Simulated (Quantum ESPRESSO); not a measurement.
Write the native input for Quantum ESPRESSO 7.5 that does the following.

```yaml
Task: band structure
Functional: LDA
Potentials_or_basis: GBRV 1.5 LDA
Cutoff: 612 eV
Density_cutoff: 4898 eV
k_mesh: 7 × 7 × 4
Occupations: fermi-dirac, width 0.05 eV
Spin: no spin polarisation
Form_of_the_LDA_correlation: PZ81
Mixing_beta: 0.5
Most_SCF_iterations: 120
SCF_threshold: 8e-10 Ry
```

Cd2SeS:

```
Cd Se S
1.0
     4.29765    0.00000    0.00000
    -2.14883    3.72188    0.00000
     0.00000    0.00000    7.00787
Cd Se S
2 1 1
Direct
  0.33333 0.66667 0.00964
  0.00000 0.00000 0.49023
  0.33333 0.66667 0.62575
  0.00000 0.00000 0.12238
```

The cell comes from a database or a generator and needn't be the stable form of this composition.

The input as run:

pw.in

```
&CONTROL
  calculation = 'scf'
  prefix = 'pwscf'
  outdir = './tmp'
  pseudo_dir = './pseudo'
  tprnfor = .true.
  tstress = .true.
  disk_io = 'low'
/
&SYSTEM
  ibrav = 0
  celldm(1) = 8
  nat = 4
  ntyp = 3
  ecutwfc = 45
  ecutrho = 360
  nbnd = 26
  occupations = 'smearing'
  smearing = 'fd'
  degauss = 0.00367493
/
&ELECTRONS
  conv_thr = 8d-10
  electron_maxstep = 120
  mixing_beta = 0.5
/
ATOMIC_SPECIES
Cd   112.4140 cd_lda_v1.uspp.F.UPF
Se    78.9710 se_lda_v1.uspp.F.UPF
S     32.0600 s_lda_v1.4.uspp.F.UPF
CELL_PARAMETERS alat
  1.0151732536267   0.0000000000000   0.0000000000000
 -0.5075866268252   0.8791658268997   0.0000000000000
  0.0000000000000   0.0000000000000   1.6553700857936
ATOMIC_POSITIONS crystal
Cd     0.3333333333    0.6666666667    0.0096440000
Cd     0.0000000000    0.0000000000    0.4902270000
Se     0.3333333333    0.6666666667    0.6257460000
S      0.0000000000    0.0000000000    0.1223820000
K_POINTS automatic
7 7 4 0 0 0
```

bands.in

```
&CONTROL
  calculation = 'bands'
  prefix = 'pwscf'
  outdir = './tmp'
  pseudo_dir = './pseudo'
  disk_io = 'low'
  verbosity = 'high'
/
&SYSTEM
  ibrav = 0
  celldm(1) = 8
  nat = 4
  ntyp = 3
  ecutwfc = 45
  ecutrho = 360
  nbnd = 26
  occupations = 'smearing'
  smearing = 'fd'
  degauss = 0.00367493
/
&ELECTRONS
  conv_thr = 1d-08
  electron_maxstep = 120
  mixing_beta = 0.5
  diago_full_acc = .true.
  startingwfc = 'random'
/
ATOMIC_SPECIES
Cd   112.4140 cd_lda_v1.uspp.F.UPF
Se    78.9710 se_lda_v1.uspp.F.UPF
S     32.0600 s_lda_v1.4.uspp.F.UPF
CELL_PARAMETERS alat
  1.0151732536267   0.0000000000000   0.0000000000000
 -0.5075866268252   0.8791658268997   0.0000000000000
  0.0000000000000   0.0000000000000   1.6553700857936
ATOMIC_POSITIONS crystal
Cd     0.3333333333    0.6666666667    0.0096440000
Cd     0.0000000000    0.0000000000    0.4902270000
Se     0.3333333333    0.6666666667    0.6257460000
S      0.0000000000    0.0000000000    0.1223820000
K_POINTS crystal
60
 0.0000000000  0.0000000000  0.0000000000 1
 0.0625000000  0.0000000000  0.0000000000 1
 0.1250000000  0.0000000000  0.0000000000 1
 0.1875000000  0.0000000000  0.0000000000 1
 0.2500000000  0.0000000000  0.0000000000 1
 0.3125000000  0.0000000000  0.0000000000 1
 0.3750000000  0.0000000000  0.0000000000 1
 0.4375000000  0.0000000000  0.0000000000 1
 0.5000000000  0.0000000000  0.0000000000 1
 0.4583333333  0.0833333333  0.0000000000 1
 0.4166666667  0.1666666667  0.0000000000 1
 0.3750000000  0.2500000000  0.0000000000 1
 0.3333333333  0.3333333333  0.0000000000 1
 0.2962962963  0.2962962963  0.0000000000 1
 0.2592592593  0.2592592593  0.0000000000 1
 0.2222222222  0.2222222222  0.0000000000 1
 0.1851851852  0.1851851852  0.0000000000 1
 0.1481481481  0.1481481481  0.0000000000 1
 0.1111111111  0.1111111111  0.0000000000 1
 0.0740740741  0.0740740741  0.0000000000 1
 0.0370370370  0.0370370370  0.0000000000 1
 0.0000000000  0.0000000000  0.0000000000 1
 0.0000000000  0.0000000000  0.1250000000 1
 0.0000000000  0.0000000000  0.2500000000 1
 0.0000000000  0.0000000000  0.3750000000 1
 0.0000000000  0.0000000000  0.5000000000 1
 0.0625000000  0.0000000000  0.5000000000 1
 0.1250000000  0.0000000000  0.5000000000 1
 0.1875000000  0.0000000000  0.5000000000 1
 0.2500000000  0.0000000000  0.5000000000 1
 0.3125000000  0.0000000000  0.5000000000 1
 0.3750000000  0.0000000000  0.5000000000 1
 0.4375000000  0.0000000000  0.5000000000 1
 0.5000000000  0.0000000000  0.5000000000 1
 0.4666666667  0.0666666667  0.5000000000 1
 0.4333333333  0.1333333333  0.5000000000 1
 0.4000000000  0.2000000000  0.5000000000 1
 0.3666666667  0.2666666667  0.5000000000 1
 0.3333333333  0.3333333333  0.5000000000 1
 0.3000000000  0.3000000000  0.5000000000 1
 0.2666666667  0.2666666667  0.5000000000 1
 0.2333333333  0.2333333333  0.5000000000 1
 0.2000000000  0.2000000000  0.5000000000 1
 0.1666666667  0.1666666667  0.5000000000 1
 0.1333333333  0.1333333333  0.5000000000 1
 0.1000000000  0.1000000000  0.5000000000 1
 0.0666666667  0.0666666667  0.5000000000 1
 0.0333333333  0.0333333333  0.5000000000 1
 0.0000000000  0.0000000000  0.5000000000 1
 0.5000000000  0.0000000000  0.5000000000 1
 0.5000000000  0.0000000000  0.4000000000 1
 0.5000000000  0.0000000000  0.3000000000 1
 0.5000000000  0.0000000000  0.2000000000 1
 0.5000000000  0.0000000000  0.1000000000 1
 0.5000000000  0.0000000000  0.0000000000 1
 0.3333333333  0.3333333333  0.0000000000 1
 0.3333333333  0.3333333333  0.1250000000 1
 0.3333333333  0.3333333333  0.2500000000 1
 0.3333333333  0.3333333333  0.3750000000 1
 0.3333333333  0.3333333333  0.5000000000 1
```

Potentials or basis: GBRV 1.5 LDA.

Launch:

```console
$ OMP_NUM_THREADS=1 mpirun -n 2 pw.x -nk 2 -in pw.in > pw.out
$ OMP_NUM_THREADS=1 mpirun -n 2 pw.x -nk 2 -in bands.in > bands.out
```

Results of the run:

```json
{"Pressure": "-4.6 GPa", "Largest force": "0.020 eV/Å", "Band gap on the k mesh": "0.39 eV, direct", "Band gap along the path": "0.39 eV, direct"}
```

Run time: 3 min on 2 MPI ranks on Arm Neoverse V1 (shared host), peak memory 0.48 GiB a rank.
